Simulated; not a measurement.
**ZnSe: Sr on a Zn site**

Computed with a plane-wave PAW code (scalar-relativistic, PAW set soft_2): PBEsol, no spin polarisation, 420 eV cutoff, k-mesh 2×2×2 shifted by half a step.

The relaxed host crystal (Kohn–Sham gap 1.24 eV):

```
CELL_PARAMETERS angstrom
0.00000 2.81662 2.81662
2.81662 0.00000 2.81662
2.81662 2.81662 0.00000
ATOMIC_POSITIONS crystal
Zn 0.00000 0.00000 0.00000
Se 0.75000 0.75000 0.75000
```

Supercell of 32 atoms, rows of the matrix [[-1,3,-1],[3,-1,-1],[-1,-1,-1]] times the cell vectors; Sr on a Zn site at (0.000, 0.000, 0.000) in fractions of the cell above. Atoms are relaxed at the host's cell.

Distances from the Sr atom (Å), by shell of the perfect crystal:

| shell | perfect crystal | relaxed, charge 0 |
| --- | --- | --- |
| 4 Se | 2.44 | 2.84 |

```json
{"charge": "0", "gap of the cell on the mesh (eV)": "3.01", "carriers": "none in the bands"}
```

On this mesh the host's own supercell has a gap of 3.15 eV.

Formation energy of the neutral defect: -1.08 eV, taking atoms from and to the elements' standard states (no corrections for gases), so it belongs to those chemical potentials alone.

A negative value doesn't mean that the atoms enter by themselves: with the elements as reservoirs, compounds of them would form first.

Caveats: semilocal functionals make gaps too small, which shifts levels too; small supercell, so energies and levels can be off by tenths of an eV; the atoms kept the symmetry of the start, so a distorted state could lie lower.

Run times: 4 of the runs behind this (inputs of 2 to 32 atoms) took 1.4 to 49 s of wall time each, on 8 threads of Arm Neoverse V1. For example: PBEsol cell relaxation (2 atoms), 2.8 s; PBEsol single point (32 atoms), 15 s; PBEsol relaxation (32 atoms), 49 s. The times give a sense of scale, and aren't a controlled comparison. The machines were shared, so the times are rough. The program was a development build.
